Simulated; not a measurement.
**Electron masses and the choice of a transistor channel**

Plane-wave DFT, PBE, scalar-relativistic PAW potentials, cutoff 420 eV, no spin-orbit coupling; no spin polarisation. Relaxed crystals whose conduction band edge is a single valley at Γ; masses by central differences along the Cartesian axes of the standard setting.

```tsv
crystal	gap (eV)	gap kind	m_x	m_y	m_z (mₑ)
AlAgS₂ (P3m1)	1.71	indirect	0.227	0.227	0.137
Ga₂O₃ (C2/m)	2.01	indirect	0.22	0.231	0.211
GaN (P6_3mc)	1.71	direct	0.16	0.16	0.144
MgO (Fm-3m)	4.46	direct	0.337	0.337	0.337
```

Task: Take a film 7 nm thick, normal along z, current along x, at 300 K. Work out the injection velocity, the density-of-states capacitance and the confinement shift.

Result: For a non-degenerate gas v_T = √(2k_BT/πm_x) = 5.38×10⁶ cm/s ÷ √(m_x/mₑ); one valley with both spins has C_Q = e²√(m_x m_y)/πħ² = 66.9 μF/cm² × √(m_x m_y)/mₑ; hard walls lift the first subband by ħ²π²/(2m_z t²) = 376 meV nm² ÷ (t² m_z/mₑ).
| crystal | v_T (10⁷ cm/s) | C_Q (μF/cm²) | shift (meV) |
| --- | --- | --- | --- |
| AlAgS₂ (P3m1) | 1.13 | 15.2 | 56 |
| Ga₂O₃ (C2/m) | 1.15 | 15.1 | 36 |
| GaN (P6_3mc) | 1.34 | 10.7 | 53 |
| MgO (Fm-3m) | 0.93 | 22.5 | 23 |

Task: With a gate oxide of 1 nm equivalent thickness (3.45 μF/cm²), which gives the most current per gate overdrive in the ballistic limit?

Result: The gate capacitance is the series value C_G = 1/(1/C_ox + 1/C_Q), and the current goes as C_G v_T: GaN (P6_3mc) 1.00, Ga₂O₃ (C2/m) 0.92, AlAgS₂ (P3m1) 0.90, MgO (Fm-3m) 0.79 (relative). For an isotropic mass C_G v_T peaks where C_Q = C_ox, at about 0.05 mₑ. This measure doesn't part those within 10 % of the top value: GaN (P6_3mc), Ga₂O₃ (C2/m), AlAgS₂ (P3m1). C_Q is the degenerate value and v_T the non-degenerate one; at high drain bias only forward-going states fill, which halves C_Q, while degeneracy raises the velocity, so values within about 10 % of each other aren't ranked. Scattering and the charge centroid are left out, and so are side valleys, which confinement lifts less and can make the lowest. Members with gaps over 3 eV here are hard to dope and contact. Silver ions tend to drift in the gate field. Where the shift is under 25 meV (MgO (Fm-3m)) higher subbands (the second lies three shifts above the first) fill in part at 300 K, so C_Q is larger than given. Semilocal functionals give gaps too small and so, as a rule, masses too light.

Cost: about 11 core-minutes for the runs cited, on Arm Neoverse V1, Intel Xeon Platinum 8488C (Sapphire Rapids), AMD EPYC 9R45 (Zen 5) (shared hosts).